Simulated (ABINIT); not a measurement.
The system is LuH2.

```
Lu H
1.0
     0.00000    2.51650    2.51650
     2.51650    0.00000    2.51650
     2.51650    2.51650    0.00000
Lu H
1 2
Direct
  0.00000 0.00000 0.00000
  0.75000 0.75000 0.75000
  0.25000 0.25000 0.25000
```

Base run:

| Property | Result |
| --- | --- |
| Program | ABINIT 10.8.3 (patched build) |
| Functional | revPBE |
| Potentials or basis | JTH PAW PBE v2.0 |
| Cutoff | 680 eV |
| k mesh | 9 × 9 × 9 |
| Occupations | fermi-dirac, width 0.05 eV |
| Spin | no spin polarisation |

Its results: band gap on the k mesh none (metal or under the smearing width); pressure 1.2 GPa.

Task: After a change of settings the same cell gave: band gap on the k mesh none (metal or under the smearing width); pressure 2.5 GPa. Which change was it?
A. functional from revPBE to PW91
B. functional from revPBE to rPW86PBE
C. functional from revPBE to PBE
D. functional from revPBE to HCTH407

Result: B.

Caveats: the PAW data sets were made with another functional, which shifts forces and pressure a little; spin-orbit coupling is left out, which moves the levels of the heavy elements.

Time and hardware: 9 timed runs behind this (inputs of 3 atoms) took 60 s to 5.1 min of wall time each (median 3.1 min), on one thread of Arm Neoverse V1. Among them: PBE single point, 60 s; rPW86PBE band structure, 3 min; PBE band structure, 3 min; HCTH407 band structure, 3.7 min. This isn't a like-for-like benchmark. The hosts were shared, so the times are rough.
